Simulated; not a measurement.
# CdHg$_{3}$: what symmetry allows forces and stress to be

```yaml
crystal:
  lattice:
    - [-2.21829, 2.21829, 5.83695]
    - [2.21829, -2.21829, 5.83695]
    - [2.21829, 2.21829, -5.83695]
  atoms:
    - { symbol: Cd, position: [0.02280, 0.02280, 0.00000] }
    - { symbol: Hg, position: [0.73858, 0.23858, 0.50000] }
    - { symbol: Hg, position: [0.23858, 0.73858, 0.50000] }
    - { symbol: Hg, position: [0.50004, 0.50004, 0.00000] }
```

All numbers below come from DFT PBE, scalar-relativistic, plane waves, PAW.

Settings: cutoff 420 eV, Γ-centred mesh 14×14×14 on the computed 4-atom cell, Gaussian smearing of 0.10 eV; no spin polarisation.

This distorted cell has space group I4mm, with 8 operations.

Without a calculation: in which directions can each atom feel a force?

A force must be left unchanged by every operation that keeps its atom in place, so it lies in the space that those operations leave fixed. Atoms that the group maps onto each other feel forces of one size.
```csv
atom,site symmetry,operations at the site,equivalent to atom,allowed force (Cartesian)
Cd1,4mm,8,1,"along (0.00, 0.00, 1.00)"
Hg2,2mm.,4,2,"along (0.00, 0.00, 1.00)"
Hg3,2mm.,4,2,"along (0.00, 0.00, 1.00)"
Hg4,4mm,8,4,"along (0.00, 0.00, 1.00)"
```

That leaves 3 independent force components of 12, tied by 1 condition that the forces sum to zero, so 2 remain. A relaxation in this cell that keeps the symmetry moves the atoms in these directions alone.

And the stress tensor?

It must be invariant under the point group, which leaves 2 independent components: yz, xz, xy vanish; xx = yy.

Do the computed values obey this?

Yes. Forces (eV/Å):
```
Cd1  0.000  0.000 -0.152
Hg2  0.000  0.000  0.171
Hg3  0.000  0.000  0.171
Hg4  0.000  0.000 -0.190
```

Stress (GPa, compression positive, xx yy zz yz xz xy): -0.91 -0.91 -0.72 0.00 0.00 0.00. The program imposes the same operations on density, forces and stress, so this confirms the analysis and is no independent test of the calculation.

Spin–orbit coupling is left out, which can shift energies with elements as heavy as these.

Cost: the PBE single point behind this (4 atoms in its input) took 3.6 min (wall time) on one thread (processor not recorded). The command was `dft run input.yaml --threads 1 --pin off --max-ram 1331MiB --backend cpu --events-out ev --progress --plain --runs-dir out`. The program was a development build.
